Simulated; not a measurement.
What is wrong with this input? (NaInO2)

Someone meant to compute NaInO2 with PBE, plane waves and PAW and wrote this input.

```yaml
crystal:
  lattice:
    - [1.6228770502, 0.9369685018, 5.4261265809]
    - [-1.6228770502, 0.9369685018, 5.4261265809]
    - [0.0, -1.8739370036, 5.4261265809]
  atoms:
    - { symbol: Na, position: [0.5, 0.5, 0.5] }
    - { symbol: In, position: [0.0, 0.0, 0.0] }
    - { symbol: O, position: [0.73844513, 0.73844513, 0.73844513] }
    - { symbol: O, position: [0.26155487, 0.26155487, 0.26155487] }
basis:
  ecutwfc: 420
kpoints:
  mp_grid: { grid: [12, 12, 12] }
hamiltonian:
  xc: pbe
  hubbard: { sites: [{ species: Na, l: d, u_eff: 4.0 }] }
scf:
  occupations: { method: gaussian, width: 0.02 }
output:
  forces: true
  stress: true
  eigenvalues: true
```

Output, shortened:

```text
Error: inconsistent input (hamiltonian.hubbard.sites[].l, hamiltonian.hubbard.sites[].shell): the file of Na doesn't list 3d, and it can't be added: PBE doesn't bind the shell 3d of the free atom, whose level lies at +0.43 eV. Type an atom or ion with it (hamiltonian.pseudopotentials.projection_atoms), take another file or name another shell
```

Task: What is the cause?
A. Starting moments without spin polarisation
B. A smearing wider than the gap allows
C. No empty bands beside a smearing
D. A cutoff far under the potentials' need
E. A Hubbard U on a shell that the atom lacks

Result: E. The term needs an orbital to project on. The cure is the entry removed.

The change to the input:

```diff
 hamiltonian:
-  hubbard: { sites: [{ species: Na, l: d, u_eff: 4.0 }] }
```

Result of the mended run: a pressure of 4.94 GPa, a largest force of 0.207 eV/Å, a gap on the mesh of 2.12 eV.